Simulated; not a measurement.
## TiO: Electric field gradients

The cell is a COD entry, ions relaxed with PBE at fixed cell.

Space group C2/m (No. 12); a = 9.3400, b = 4.1420, c = 5.8550 Å, β = 107.53°.

```csv
site,Wyckoff,site symmetry,x,y,z
Ti1,2c,2/m,0.0000,0.0000,0.5000
Ti2,4i,m,0.3384,0.0000,0.1740
Ti4,4i,m,0.3514,0.0000,0.6751
O6,4i,m,0.1716,0.0000,0.3445
O8,4i,m,0.1730,0.0000,0.8313
O10,2b,2/m,0.5000,0.0000,0.0000
```

One atom of each set is listed; the run and its k-mesh use a cell of 10 atoms with edges of 5.11, 5.11, 5.85 Å.

Computed with an electronic-structure code: DFT, PBEsol, plane waves and PAW, scalar-relativistic, collinear spin, 420 eV cutoff, Γ-centred 10×10×7 k-points, Fermi–Dirac smearing 0.05 eV. Start moments as typed (μB): 2 on each Ti, none on the rest.

C_Q = eQV_zz/h, which is 24.18 MHz for Q = 1 b and V_zz = 10²¹ V/m²; η = (V_xx − V_yy)/V_zz. ν_Q = 3|C_Q|/[2I(2I − 1)].

47Ti: I = 5/2, Q = 302.0 mb; ¹⁷O: I = 5/2, Q = -25.58 mb. Q values from Pyykkö, Mol. Phys. 116, 1328 (2018).

(1) What field gradients does the calculation give at each kind of site?

Answers

(1) 

```json
{"site": "Ti1", "atoms": "1", "first shell": "4 O at 2.07–2.12 Å", "C_Q (MHz)": "-50.7", "η": "0.44", "ν_Q (MHz)": "7.60"}
{"site": "Ti2", "atoms": "2", "first shell": "5 O at 2.06–2.13 Å", "C_Q (MHz)": "-16.8", "η": "0.19", "ν_Q (MHz)": "2.53"}
{"site": "Ti4", "atoms": "2", "first shell": "5 O at 1.99–2.15 Å", "C_Q (MHz)": "-24.6", "η": "0.34", "ν_Q (MHz)": "3.69"}
{"site": "O6", "atoms": "2", "first shell": "5 Ti at 2.07–2.15 Å", "C_Q (MHz)": "-0.809", "η": "0.47", "ν_Q (MHz)": "0.121"}
{"site": "O8", "atoms": "2", "first shell": "5 Ti at 2.07–2.13 Å", "C_Q (MHz)": "-0.545", "η": "0.02", "ν_Q (MHz)": "0.082"}
{"site": "O10", "atoms": "1", "first shell": "4 Ti at 1.99–2.06 Å", "C_Q (MHz)": "1.71", "η": "0.48", "ν_Q (MHz)": "0.256"}
```

At this cell the PBEsol pressure is -7 GPa, so with PBEsol the cell would shrink if it were relaxed. The run finds no gap above 0.1 eV (a metal, or nearly one), so the gradients can move by 10 % or more with the k-mesh. Semilocal functionals can leave a metal where correlation in the d or f shell opens a gap in the real compound, and that would change the values at and beside Ti. The start moments die out, and the run ends without spin.

Run time: the run behind this (10 atoms in its input) took 46 s of wall time on 4 threads of Intel Xeon 6975P-C (Granite Rapids), with a peak memory of 1.8 GiB. The command was `dft run input.yaml --threads 4 --pin off --max-ram 8192MiB --backend cpu --events-out ev --progress --plain --runs-dir out`. The host was shared, so the time is rough. The program was a development build.
